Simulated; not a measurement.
**Equation of state of YRh**

```
Y Rh
1.0
     3.41785    0.00000    0.00000
     0.00000    3.41785    0.00000
     0.00000    0.00000    3.41785
Y Rh
1 1
Direct
  0.50000 0.50000 0.50000
  0.00000 0.00000 0.00000
```

Structure from Materials Project entry mp-191 (possibly hypothetical), not relaxed further.

Methods: DFT, r2SCAN, all-electron LAPW, scalar-relativistic; DFT, r2SCAN, PAW with the program's default frozen-core files, scalar-relativistic.

For LAPW: a Γ-centred 12×12×12 k mesh, Fermi–Dirac smearing of 0.08 eV, basis error target 1 meV/atom, no spin polarisation. PAW takes a cutoff of 500 eV at this cell (files made with PBE, cores remade for this functional). The runs share mesh, smearing and spin set-up. Plane-wave (PAW) pressures include the program's estimate of the Pulay term.

The cell above is scaled evenly, with fractional coordinates and shape held.

```json
{"V/V(cell)": "0.9600", "V (Å³/atom)": "19.165", "P, LAPW (GPa)": "5.05", "P, PAW (GPa)": "5.05", "free energy over the lowest listed, PAW (meV/atom)": "11.8"}
{"V/V(cell)": "0.9800", "V (Å³/atom)": "19.564", "P, LAPW (GPa)": "2.33", "P, PAW (GPa)": "2.33", "free energy over the lowest listed, PAW (meV/atom)": "2.7"}
{"V/V(cell)": "1.0000", "V (Å³/atom)": "19.963", "P, LAPW (GPa)": "-0.12", "P, PAW (GPa)": "-0.12", "free energy over the lowest listed, PAW (meV/atom)": "0.0"}
{"V/V(cell)": "1.0200", "V (Å³/atom)": "20.362", "P, LAPW (GPa)": "-2.32", "P, PAW (GPa)": "-2.32", "free energy over the lowest listed, PAW (meV/atom)": "3.1"}
{"V/V(cell)": "1.0400", "V (Å³/atom)": "20.762", "P, LAPW (GPa)": "-4.30", "P, PAW (GPa)": "-4.30", "free energy over the lowest listed, PAW (meV/atom)": "11.4"}
```

Q: What do Birch–Murnaghan fits to the pressures give?

A: LAPW: V0 = 19.94 Å³/atom, B0 = 117 GPa, B0′ = 4.3; PAW: V0 = 19.94 Å³/atom, B0 = 117 GPa, B0′ = 4.3.

PAW's V0 lies 0.00 % from the all-electron value and its B0 0.0 %. Symmetry fixes shape and coordinates here, so this is the relaxed modulus.

Timing: 10 timed runs behind this (inputs of 2 atoms) needed 10 to 33 s of wall time each (median 24 s), on one thread (processor not recorded). The program was a development build.
